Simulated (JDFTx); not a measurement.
## MnSe: equation of state with LDA

The system is MnSe.

```xyz
2
Lattice="0.0000 2.9100 2.9100 2.9100 0.0000 2.9100 2.9100 2.9100 0.0000" Properties=species:S:1:pos:R:3 pbc="T T T"
Se    4.3650    4.3650    4.3650
Mn    0.0000    0.0000    0.0000
```

| Quantity | Value |
| --- | --- |
| Program | JDFTx 1.7.0 (patched build) |
| Task | equation of state |
| Functional | LDA |
| Potentials or basis | PseudoDojo-SR-LDA-0.4.1-standard with smoothed tails |
| Cutoff | 1306 eV |
| Density cutoff | 10449 eV |
| k mesh | 6 × 6 × 6 |
| Occupations | fermi-dirac, width 0.05 eV |
| Spin | collinear spin, ferromagnetic start |
| Starting moments | [0.0, 4.0] μB |
| Local potential set to -Z/r beyond | 6 bohr |
| Density cutoff over wavefunction cutoff | 8 |
| Max SCF steps | 100 |
| SCF threshold on the energy | 1e-09 Ha |
| Solver of the electrons | scf |

```
Equilibrium volume : 22.88 Å³/atom (rough: see the caveat)
Bulk modulus       : 59 GPa (rough)
```

Energy against volume, from the lowest point:
```tsv
volume (Å³/atom)	energy (meV/atom)
23.164	0.00
23.656	3.94
24.149	10.50
24.642	19.84
25.135	31.26
25.628	44.31
26.121	58.79
```

Caveat: the minimum lies near or beyond the end of the volumes run.
